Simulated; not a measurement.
## Structures of TaP: which is lowest?

Plane-wave DFT with scalar-relativistic PAW potentials, cutoff 420 eV, Γ-centred meshes chosen by cell and gap, Gaussian smearing with energies taken to zero width. Every cell was relaxed (cell and atoms) in a run of its own, within the symmetry of its start. Functional: PBEsol.

Relaxed structures (starts from databases or built by putting these elements on another compound's sites):
A. I4_1md, 4 atoms in the computed cell, a = 3.310 Å, c = 11.274 Å; sites (symmetry × multiplicity) Ta 2mm. × 4, P 2mm. × 4; start: built
B. P-6m2, 2 atoms in the computed cell, a = 3.282 Å, c = 3.317 Å; sites (symmetry × multiplicity) Ta -6m2 × 1, P -6m2 × 1; start: database

Question: Rank them by energy. Could pressure change the order?

Answer:
```csv
structure,group,E − E(lowest) (meV/atom),V (Å³/atom),gap on mesh (eV)
A,I4_1md,0.0,15.44,0.00
B,P-6m2,7.5,15.47,0.00
```

A is lowest, 7 meV/atom under B. The two lowest differ in volume by under 3 %, too little for a first-order estimate of what pressure does to that pair (other pairs aren't weighed here); with rigid cells even 3 % in favour of the higher one would need about 3 GPa. Other structures may lie lower than all of these, and vibrations aren't counted.

Spin-orbit coupling is left out, which matters for the bands of heavy elements.

Timing: of two timed runs behind this (PBEsol cell relaxation; inputs of 2 to 4 atoms), the shorter needed 48 s of wall time and the longer 3.9 min, on one thread of Arm Neoverse V2 (where recorded). Launch command of the longer: `dft run input.yaml --threads 1 --pin off --max-ram 2560MiB --backend cpu --events-out ev --progress --plain --runs-dir out`. Some hosts were shared, so the times are rough. The program was a development build.
